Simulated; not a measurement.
Structure: ZnCdTe₂ (R3m) from a database of computed structures, at its r2SCAN minimum. It is trigonal, R3m (No. 160); conventional cell a = 4.471 Å, c = 22.070 Å, 31.84 Å³ an atom. Zn is surrounded by 4 Te at 2.64–2.70 Å; Cd is surrounded by 4 Te at 2.80–2.83 Å; Te is surrounded by 3 Zn at 2.70 Å and 1 Cd at 2.83 Å; Te is surrounded by 1 Zn at 2.64 Å and 3 Cd at 2.80 Å.

```
CELL_PARAMETERS angstrom
2.23565 1.29076 7.35671
-2.23565 1.29076 7.35671
0.00000 -2.58151 7.35671
ATOMIC_POSITIONS crystal
Zn 0.50048 0.50048 0.50048
Cd 0.99844 0.99844 0.99844
Te 0.87043 0.87043 0.87043
Te 0.38065 0.38065 0.38065
```

4 runs of the program on this cell differ in the functional (and in the settings that go with it). Levels are in eV from each run's valence top; v1 is the last filled band, c1 the first empty one.

Run A, mean stress +0.5 GPa (compression positive):
```
point     v5     v3     v1    c1    c2    c3
    Γ  -0.99  -0.14   0.00  1.64  2.70  5.29
    T  -2.99  -0.78  -0.30  2.43  3.31  5.68
   H₂  -4.49  -2.69  -1.59  3.75  3.90  5.69
```

Run B, mean stress +0.3 GPa (compression positive):
```
point     v5     v3     v1    c1    c2    c3
    Γ  -1.00  -0.12   0.00  2.26  3.36  5.97
    T  -3.06  -0.79  -0.31  3.09  3.98  6.38
   H₂  -4.57  -2.75  -1.62  4.42  4.56  6.39
```

Run C, mean stress +1.2 GPa (compression positive):
```
point     v5     v3     v1    c1    c2    c3
    Γ  -0.92  -0.16   0.00  0.71  1.84  4.41
    T  -2.86  -0.73  -0.29  1.52  2.43  4.78
   H₂  -4.22  -2.51  -1.51  2.94  3.08  4.75
```

Run D, mean stress -2.8 GPa (compression positive):
```
point     v5     v3     v1    c1    c2    c3
    Γ  -0.93  -0.17   0.00  0.48  1.67  4.35
    T  -2.93  -0.73  -0.29  1.37  2.25  4.72
   H₂  -4.29  -2.54  -1.52  2.81  2.96  4.64
```

Problem. Match the runs to LDA, PBE, HSE06, PBE0.

Solution. A is HSE06, B is PBE0, C is PBE, D is LDA. In order of the gap: LDA 0.48, PBE 0.71, HSE06 1.64, PBE0 2.26 eV.

Calculated for a static, non-magnetic cell.

No spin-orbit coupling is included; it can move band edges with weight on the heavy atoms by tenths of an eV.

The program warns that its thresholds are loose for a hybrid's stress.

Wall times with 4 atoms in the input: LDA single point, 13 s; PBE band structure, 19 s; PBE relaxation, 29 s; r2SCAN relaxation, 85 s; HSE06 single point, 3.9 min; PBE0 single point, 3.9 min. They ran on 2 threads of Arm Neoverse V1. Launch command: `dft run input.yaml --threads 2 --pin off --max-ram 2211MiB --backend cpu --events-out ev --progress --plain --runs-dir out`. This isn't a like-for-like benchmark. The hosts were shared, so the times are rough. The program was a development build.
